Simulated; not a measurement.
Space group P-6m2 (No. 187). a = 2.773 Å, b = 2.773 Å, c = 4.123 Å, α = 90.00°, β = 90.00°, γ = 120.00°
| atom | site | symmetry | x | y | z |
| --- | --- | --- | --- | --- | --- |
| Li | 1a | -6m2 | 0.0000 | 0.0000 | 0.0000 |
| Pd | 1d | -6m2 | 0.3333 | 0.6667 | 0.5000 |

Equation of state of this LiPd structure (not necessarily the ground state), with shape and atoms relaxed at each volume where symmetry leaves them free. It has no gap at any of these volumes. The calculation used an electronic-structure code, DFT r2SCAN, scalar-relativistic, plane waves, PAW.

Plane waves to 500 eV, a k mesh through Γ of 18×18×10 on the computed 2-atom cell and Gaussian smearing (0.10 eV); no spin polarisation.

```csv
V (Å³/atom),E − E(largest V) (meV/atom),P (GPa)
12.900,2.69,5.99
13.312,-8.39,2.76
13.724,-11.79,-0.01
14.136,-8.66,-2.36
14.547,0.00,-4.34
```

**Question.** Fit a third-order Birch–Murnaghan equation to E(V).

**Answer.** V0 = 13.72 Å³/atom, B0 = 84 GPa, B0' = 4.5.

Cost: 5 runs of about 3.6 core-minutes in all, on Intel Xeon Platinum 8488C (Sapphire Rapids) (shared hosts).